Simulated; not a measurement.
## Energy ranking of BBr3 structures

Theory: DFT PBE, scalar-relativistic, plane waves, PAW. All cells share a 420 eV cutoff and Γ-centred k meshes spaced at most 0.3 Å⁻¹ (0.19 for metals, 2π included).

All energies are static (0 K, no zero-point motion). Larger cells and other orderings weren't all tried, so the list isn't exhaustive. The k mesh leaves about 4 meV/atom of noise in metals. No dispersion correction is applied, so the spacing between layers, chains or molecules is poorly fixed, and with it the volume and density (BBr3 P6_3/m, BBr3 P6_3/mcm, BBr3 P6/mmm). No run is spin-polarised.

```tsv
#	started from	space group	atoms	V (Å³/atom)	ΔE (meV/atom)	gap on mesh (eV)
1	database cell	P6_3/m (No. 176)	8	43.2	0	3.86
2	sites of a reported RuBr3 cell	P6_3/mcm (No. 193)	8	31.7	695	1.18
3	AlF3 type	R-3c (No. 167)	8	21.9	910	0.65
4	anti-Li3N type	P6/mmm (No. 191)	4	25.1	1336	0.00
```

The lowest structure: Space group P6_3/m (No. 176), hexagonal, a = 7.072 Å, c = 7.983 Å. Around B lie 3 Br at 1.91 Å; Br has 1 B at 1.91 Å. Its energy against the elements is -0.527 eV/atom. Formation energies are uncorrected and refer to the lowest elemental structures computed at the same level.

```
B Br
1.0
     7.07156    0.00000    0.00000
    -3.53578    6.12415    0.00000
     0.00000    0.00000    7.98297
B Br
2 6
Direct
  0.33333 0.66667 0.25000
  0.66667 0.33333 0.75000
  0.08119 0.38191 0.25000
  0.69928 0.08119 0.75000
  0.61809 0.69928 0.25000
  0.91881 0.61809 0.75000
  0.30072 0.91881 0.25000
  0.38191 0.30072 0.75000
```

The second: Space group P6_3/mcm (No. 193), hexagonal, a = 7.137 Å, c = 5.750 Å. B is coordinated by 6 Br at 2.30 Å and 2 B at 2.88 Å; Br has 2 B at 2.30 Å.

Timing: 8 of the runs behind this (inputs of 4 to 12 atoms) needed 0.82 to 91 s of wall time each (median 29 s), on 1 to 8 threads of Intel Xeon 6975P-C (Granite Rapids) or Intel Xeon Platinum 8259CL (Skylake/Cascade Lake), where recorded. Launch command of the longest: `dft run input.yaml --threads 1 --pin off --max-ram 2560MiB --backend cpu --events-out ev --progress --plain --runs-dir out`. Some hosts were shared, so the times are rough. The program was a development build.
